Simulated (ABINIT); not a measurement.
# MgSe (Fm-3m) in ABINIT: a series of runs, part 2 of 2

ABINIT 10.8.3 (patched build).

## (4) Equation of state, PBEsol

Input file run.abi:

```
# Datasets: one volume each
ndtset 7
getwfk -1
scalecart1 3*0.9795861087
scalecart2 3*0.9864848297
scalecart3 3*0.9932883884
scalecart4 3*1.0000000000
scalecart5 3*1.0066227096
scalecart6 3*1.0131594038
scalecart7 3*1.0196128224

# Pseudopotentials
pp_dirpath "./"
pseudos "Se.GGA_PBE-JTH.xml, Mg.GGA_PBE-JTH.xml"

# Structure
acell 3*1.0 Angstrom
rprim
     0.0000000000     2.7255000000     2.7255000000
     2.7255000000     0.0000000000     2.7255000000
     2.7255000000     2.7255000000     0.0000000000
ntypat 2
znucl 34 12
natom 2
typat 1 2
xred
     0.5000000000     0.5000000000     0.5000000000
     0.0000000000     0.0000000000     0.0000000000

# Plane-wave basis
ecut 19.0
pawecutdg 38.0
pawxcdev 0

# k points
kptopt 1
ngkpt 8 8 8
nshiftk 1
shiftk 0.0 0.0 0.0

# Exchange and correlation
ixc -116133

# Bands and occupations
nband 12
occopt 3
tsmear 0.05 eV

# SCF cycle
nstep 100
tolvrs 1.0e-9

# Output
iomode 3
prtwf 1
prtden 0
prteig 0
prtebands 0
enunit 1
```

Potentials or basis: JTH PAW PBE v2.0.

Launch:

```sh
abinit run.abi > log 2>&1
```

The run converged. Its results:

```
Equilibrium volume                      : 20.26 Å³/atom
Bulk modulus                            : 66 GPa
Pressure derivative of the bulk modulus : 4.2 (rough: it moves with the points fitted)
```

Energy against volume, from the lowest point:
```
volume (Å³/atom)  energy (meV/atom)
          19.031              17.11
          19.436               7.54
          19.841               1.80
          20.246               0.00
          20.651               1.54
          21.056               6.04
          21.461              13.22
```

Caveat: pressures at fixed basis lie under the slope of the energies; the PAW data sets were made with another functional, which shifts forces and pressure a little.

## (5) Equation of state, r2SCAN

run.abi: that of step 4 with these lines changed.

```diff
@@ -30,5 +30,4 @@
 # Plane-wave basis
-ecut 19.0
-pawecutdg 38.0
-pawxcdev 0
+ecut 23.0
+pawecutdg 45.0
 
@@ -41,3 +40,5 @@
 # Exchange and correlation
-ixc -116133
+ixc -497498
+usekden 1
+pawxcdev 0
 
@@ -50,3 +51,3 @@
 nstep 100
-tolvrs 1.0e-9
+tolvrs 1.0e-7
```

Potentials or basis: JTH PAW PBE v2.0.

Launch:

```sh
abinit run.abi > log 2>&1
```

run.abo:

```text
.Version 10.8.3 of ABINIT
 DATASET    1 : space group Fm -3 m (#225); Bravais cF (face-center cubic)
================================================================================
 Values of the parameters that define the memory need for DATASET  1.
     intxc =       0    ionmov =       0      iscf =      17    lmnmax =       8
     lnmax =       4     mgfft =      32  mpssoang =       2    mqgrid =    3001
     natom =       2  nloc_mem =       2    nspden =       1   nspinor =       1
    nsppol =       1      nsym =      48    n1xccc =       1    ntypat =       2
    occopt =       3   xclevel =       2
       mpw =        1366          nfft =       32768          nkpt =          29
 PAW method is used; the additional fine FFT grid is defined by:
   mgfftf=        45    nfftf =     91125
================================================================================
================================================================================
[... 71 lines left out ...]
 DATASET    7 : space group Fm -3 m (#225); Bravais cF (face-center cubic)
[... 1459 lines left out ...]
                      -0.0000000000E+00 -0.0000000000E+00 -0.0000000000E+00
            fcart5    -0.0000000000E+00 -0.0000000000E+00 -0.0000000000E+00
                      -0.0000000000E+00 -0.0000000000E+00 -0.0000000000E+00
[... 38 lines left out ...]
                       0.0000000000E+00  0.0000000000E+00  0.0000000000E+00
           xangst1     2.6698619393E+00  2.6698619393E+00  2.6698619393E+00
                       0.0000000000E+00  0.0000000000E+00  0.0000000000E+00
           xangst2     2.6886644033E+00  2.6886644033E+00  2.6886644033E+00
                       0.0000000000E+00  0.0000000000E+00  0.0000000000E+00
           xangst3     2.7072075026E+00  2.7072075026E+00  2.7072075026E+00
                       0.0000000000E+00  0.0000000000E+00  0.0000000000E+00
           xangst4     2.7255000000E+00  2.7255000000E+00  2.7255000000E+00
                       0.0000000000E+00  0.0000000000E+00  0.0000000000E+00
           xangst5     2.7435501950E+00  2.7435501950E+00  2.7435501950E+00
                       0.0000000000E+00  0.0000000000E+00  0.0000000000E+00
           xangst6     2.7613659551E+00  2.7613659551E+00  2.7613659551E+00
                       0.0000000000E+00  0.0000000000E+00  0.0000000000E+00
           xangst7     2.7789547475E+00  2.7789547475E+00  2.7789547475E+00
                       0.0000000000E+00  0.0000000000E+00  0.0000000000E+00
             xred      5.0000000000E-01  5.0000000000E-01  5.0000000000E-01
                       0.0000000000E+00  0.0000000000E+00  0.0000000000E+00
 Calculation completed.
```

Results:

| Item | Value |
| --- | --- |
| Equilibrium volume | 20.51 Å³/atom |
| Bulk modulus | 66 GPa |
| Pressure derivative of the bulk modulus | 4.5 (rough: it moves with the points fitted) |

Energy against volume, from the lowest point:
```tsv
volume (Å³/atom)	energy (meV/atom)
19.031	25.18
19.436	12.65
19.841	4.62
20.246	0.60
20.651	0.00
21.056	2.67
21.461	8.23
```

Caveat: pressures at fixed basis lie under the slope of the energies; the PAW data sets were made with another functional, which shifts forces and pressure a little.

## (6) The runs side by side

| task | level | potentials or basis | cutoff (eV) | fine-grid cutoff | V0 of scaled cells (Å³/atom) | B0 (GPa) |
| --- | --- | --- | --- | --- | --- | --- |
| band structure | TB-mBJ | JTH PAW LDA v2.0 | 626 | 1224.51 eV | - | - |
| equation of state | LDA | JTH PAW LDA v2.0 | 517 | 1034.03 eV | 19.64 | 71 |
| equation of state | PBEsol | JTH PAW PBE v2.0 | 517 | 1034.03 eV | 20.26 | 66 |
| equation of state | r2SCAN | JTH PAW PBE v2.0 | 626 | 1224.51 eV | 20.51 | 66 |

Alike in all rows: no spin polarisation; cell as given; k mesh 8 × 8 × 8; smearing fermi-dirac 0.05 eV.

Caveats: the PAW data sets were made with another functional, which shifts forces and pressure a little (some runs); pressures at fixed basis lie under the slope of the energies (some runs).

Total energies depend on the potentials used, so only differences within one code and one set of settings carry meaning.
